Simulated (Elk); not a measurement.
NaI:

```
I Na
1.0
     0.00000    3.23640    3.23640
     3.23640    0.00000    3.23640
     3.23640    3.23640    0.00000
I Na
1 1
Direct
  0.50000 0.50000 0.50000
  0.00000 0.00000 0.00000
```

Program: Elk 11.2.3 (patched build). Alike in all runs: cell as given; k mesh 7 × 7 × 7; smearing fermi-dirac 0.05 eV.

Q: Order these runs on this cell by their band gap on the k mesh, lowest first.
A. level LDA; potentials or basis APW+lo; spin off; tasks [0, 21, 33, 43, 53]; muffin-tin radii I 2.6, Na 2.2 bohr; gmaxvr 14; lmaxapw 9; rgkmax 8
B. level LDA; potentials or basis APW+lo; spin SOC, no magnetisation; tasks [0, 21, 33, 43, 53]; muffin-tin radii I 2.6, Na 2.2 bohr; gmaxvr 14; lmaxapw 9; rgkmax 8
C. level PBE; potentials or basis APW+lo converged; spin off; tasks [0, 33, 43, 53]; muffin-tin radii Na 2.2, I 2.6 bohr; gmaxvr 20; lmaxapw 10; nxlo 2; rgkmax 10

A: B (2.99 eV), A (3.33 eV), C (3.64 eV).

Caveats: spin-orbit coupling is left out, which moves the levels of the heavy elements (some runs); an odd mesh through Γ misses points on the zone boundary, where band edges often lie (some runs); spin-orbit coupling enters by a second variation, which tends to give splittings of heavy p shells too low and no reliable volumes (some runs).

Not every run made on this cell is shown here.

Wall time of the runs with 2 atoms in the input: LDA band structure, 14 s on 4 threads of Arm Neoverse V2; LDA band structure with spin-orbit coupling, 53 s on 4 threads of Arm Neoverse V2; PBE single point, 83 s on 4 threads of Arm Neoverse N1. Launch command: `OMP_NUM_THREADS=4 elk`. This isn't a like-for-like benchmark. The hosts were shared with other jobs, which can slow a run.
